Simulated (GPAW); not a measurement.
LiH:

```xyz
2
Lattice="0.0000 2.0368 2.0368 2.0368 0.0000 2.0368 2.0368 2.0368 0.0000" Properties=species:S:1:pos:R:3 pbc="T T T"
Li    0.0000    0.0000    0.0000
H     2.0368    2.0368    2.0368
```

```yaml
Program: GPAW 26.7.0
Task: relaxation of cell and atoms
Functional: PBEsol
Potentials_or_basis: PAW data sets generated in the run's folder for this functional
Cutoff: 800 eV
Basis: pw
k_mesh: 11 × 11 × 11
Occupations: fermi-dirac, width 0.05 eV
Spin: no spin polarisation
```

At the start: pressure -2.2 GPa; volume 8.45 Å³/atom.

Task: How do energy, volume and symmetry change on relaxing?

Result: Over 3 steps the energy falls by 3.7 meV/atom and the volume is 7.90 Å³/atom (-6.6 %); space group Fm-3m (No. 225, to 0.05 Å).

The path:
```tsv
step	energy change (eV)	largest force (eV/Å)	pressure (GPa)	volume (Å³)
1	0.0000	0.0000	-2.16	16.90
2	-0.0005	0.0000	-2.09	16.86
3	-0.0074	0.0000	0.11	15.79
```

Final structure:
```
CELL_PARAMETERS angstrom
0.00000 1.99123 1.99123
1.99123 0.00000 1.99123
1.99123 1.99123 0.00000
ATOMIC_POSITIONS crystal
Li 0.00000 0.00000 0.00000
H 0.50000 0.50000 0.50000
```

Caveat: the data sets keep Ga 3d, Li 1s and Be 1s frozen, and some such compounds lay over 1.5 % in volume off other programs; the real-space grid changes only in steps as the cell moves.

Cost: the PBEsol cell relaxation behind this (2 atoms in its input) took 16 s (wall time) on one thread of Intel Xeon Platinum 8488C (Sapphire Rapids). The host was shared with other jobs.
